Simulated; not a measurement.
A relaxation computed with an electronic-structure code, from input to last step.

```yaml
crystal:
  lattice:
    - [9.0, 0.0, 0.0]
    - [0.0, 9.3, 0.0]
    - [0.0, 0.0, 5.0531301048]
  atoms:
    - { symbol: Pt, position: [0.5, 0.5, 0.0], spin: 1.5 }
    - { symbol: Pt, position: [0.5, 0.5, 0.465], spin: 1.5 }
basis:
  ecutwfc: 420
kpoints:
  mp_grid: { grid: [1, 1, 13] }
hamiltonian:
  xc: pbe
scf:
  occupations: { method: gaussian, width: 0.05 }
output:
  forces: true
  stress: true
  eigenvalues: true
  populations: true
  write_density: true
  write_potential: true
  elf: true
  volumetric_format: npy
magnetization:
  spin_polarized: true
relax:
  adjacent_minimum: "off"
  f_tol: 0.01
  max_steps: 45
  cell: { fix: [a, b, alpha, beta, gamma], stress_tol: 0.03 }
```

```bash
dft run input.yaml --threads 2 --pin off --max-ram 5120MiB --backend cpu --events-out ev --progress --plain --runs-dir out
```

The calculation used DFT PBE, scalar-relativistic, plane waves, PAW.

Of 5 frames 5 are shown, positions in Å and forces in eV/Å; the SCF threshold varies from step to step. Steps run on the plane waves of an earlier cell, with a Pulay correction in the pressure. The basis is chosen afresh for the last frame, the zero of the energies, and can be on the way; energy and pressure step there, also at an unchanged geometry.

```xyz
2
Lattice="9.0000 0.0000 0.0000 0.0000 9.3000 0.0000 0.0000 0.0000 5.0531" Properties=species:S:1:pos:R:3:forces:R:3 pbc="T T T" step=1 free_energy_over_end_meV_per_atom=289.40 pressure_GPa=-0.91
Pt    4.5000    4.6500    0.0000    0.0000    0.0000   -2.0690
Pt    4.5000    4.6500    2.3497    0.0000    0.0000    2.0690
2
Lattice="9.0000 0.0000 0.0000 0.0000 9.3000 0.0000 0.0000 0.0000 4.8084" Properties=species:S:1:pos:R:3:forces:R:3 pbc="T T T" step=2 free_energy_over_end_meV_per_atom=30.32 pressure_GPa=-0.52
Pt    4.5000    4.6500   -0.1021    0.0000    0.0000    0.8130
Pt    4.5000    4.6500    2.3380    0.0000    0.0000   -0.8130
2
Lattice="9.0000 0.0000 0.0000 0.0000 9.3000 0.0000 0.0000 0.0000 4.5910" Properties=species:S:1:pos:R:3:forces:R:3 pbc="T T T" step=3 free_energy_over_end_meV_per_atom=26.53 pressure_GPa=0.69
Pt    4.5000    4.6500   -0.0807    0.0000    0.0000    0.0290
Pt    4.5000    4.6500    2.2155    0.0000    0.0000   -0.0290
2
Lattice="9.0000 0.0000 0.0000 0.0000 9.3000 0.0000 0.0000 0.0000 4.6990" Properties=species:S:1:pos:R:3:forces:R:3 pbc="T T T" step=4 free_energy_over_end_meV_per_atom=-1.23 pressure_GPa=0.00
Pt    4.5000    4.6500   -0.0822    0.0000    0.0000   -0.0030
Pt    4.5000    4.6500    2.2672    0.0000    0.0000    0.0030
2
Lattice="9.0000 0.0000 0.0000 0.0000 9.3000 0.0000 0.0000 0.0000 4.6990" Properties=species:S:1:pos:R:3:forces:R:3 pbc="T T T" step=5 free_energy_over_end_meV_per_atom=0.00 pressure_GPa=0.00
Pt    4.5000    4.6500   -0.0822    0.0000    0.0000   -0.0030
Pt    4.5000    4.6500    2.2672    0.0000    0.0000    0.0030
```

It took 31 s on 2 threads of Intel(R) Xeon(R) Platinum 8259CL CPU @ 2.50GHz (Skylake/Cascade Lake), on a shared host, peak memory 0.7 GiB.

Spin-orbit coupling is left out, which matters for the bands of heavy elements.